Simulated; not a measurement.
Li$_{2}$HN: zone-centre modes

Theory: DFT PBEsol, scalar-relativistic, plane waves, PAW. The runs took a 420 eV cutoff, a Γ-centred 12×12×12 mesh and Gaussian smearing (0.05 eV). No spin polarisation.

Zero of the scan (relaxed at this level; it needn't be the usual structure):

```
CELL_PARAMETERS angstrom
1.78156 1.02858 2.98512
-1.78156 1.02858 2.98512
0.00000 -2.05717 2.98512
ATOMIC_POSITIONS crystal
Li 0.28361 0.28361 0.28361
Li 0.74698 0.74698 0.74698
H 0.08880 0.08880 0.08880
N 0.97361 0.97361 0.97361
```

Harmonic modes by finite displacements of 0.02 Å, without the LO–TO term.

(1) At this geometry, is the structure stable against these modes?

(2) List the wavenumbers in cm⁻¹.

Results:

(1) No: 2 modes are unstable, the strongest at 342i cm⁻¹.

(2) 342i, 342i, 0, 0, 0, 348, 417, 417, 466, 527, 527, 3411.

Cost: 1 run of about 1.9 core-minutes, on Arm Neoverse V1 (shared hosts).